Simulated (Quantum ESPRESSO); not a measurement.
RuPbO3, 5 atoms in the cell. The typed cell holds 5 atoms: a = 4.000 Å, b = 4.000 Å, c = 4.000 Å, α = 90.00°, β = 90.00°, γ = 90.00°. The cell comes from a database or a generator and needn't be the stable form of this composition. The cell isn't the ideal one: atoms moved at random, drawn with an rms of 0.05 Å.

- Program: Quantum ESPRESSO 7.5
- Task: single point
- Functional: PBE
- Potentials or basis: SSSP 1.3 efficiency PBE
- Cutoff: 816 eV
- Density cutoff: 5987 eV
- k mesh: 7 × 7 × 7
- Occupations: fermi-dirac, width 0.05 eV
- Spin: no spin polarisation
- Mixing beta: 0.5
- Most SCF iterations: 120
- SCF threshold: 1e-09 Ry

Potentials or basis: SSSP 1.3 efficiency PBE.

Run with:

```console
$ OMP_NUM_THREADS=1 pw.x -in pw.in > pw.out
```

Hardware: 1 thread of Intel(R) Xeon(R) Platinum 8488C (Sapphire Rapids), with other jobs on the host.

How long does it take, and how much memory?

Wall time 7 min on 1 thread of Intel(R) Xeon(R) Platinum 8488C (Sapphire Rapids) (shared host), peak memory 0.56 GiB. Counts: scf iterations 16, k pools 1, bands 33, k points 172, g dense 67283.
